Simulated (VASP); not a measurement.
The system is TmIr.

```xyz
2
Lattice="3.3530 0.0000 0.0000 0.0000 3.3530 0.0000 0.0000 0.0000 3.3530" Properties=species:S:1:pos:R:3 pbc="T T T"
Ir    0.0000    0.0000    0.0000
Tm    1.6765    1.6765    1.6765
```

Base run:

- Program: VASP 6.6.1
- Functional: RPBE
- Potentials or basis: VASP PAW PBE potentials, release 64 (Ir, Tm)
- Cutoff: 520 eV
- k mesh: 6 × 6 × 6
- Occupations: fermi-dirac, width 0.05 eV
- Spin: collinear spin, ferromagnetic start
- Starting moments: [0.6, 2.0] μB

Its results: pressure 9.0 GPa; net moment 1.47 μB per cell; site moments Ir -0.08; Tm +1.52 μB.

Question: The run is repeated on the same cell with these changes: functional from RPBE to revPBE. What comes out?

Answer: Pressure 7.7 GPa; net moment 1.47 μB per cell; site moments Ir -0.08; Tm +1.52 μB.

Caveats: the magnetic or orbital state may not be the lowest; the PAW data sets were made with another functional, which shifts forces and pressure a little.

Wall time of the runs with 2 atoms in the input: revPBE band structure, 3.2 min; RPBE band structure, 3.4 min. They ran on one MPI rank of Intel Xeon Platinum 8488C (Sapphire Rapids). Each time covers all that its run computed. The hosts were shared, so the times are rough.
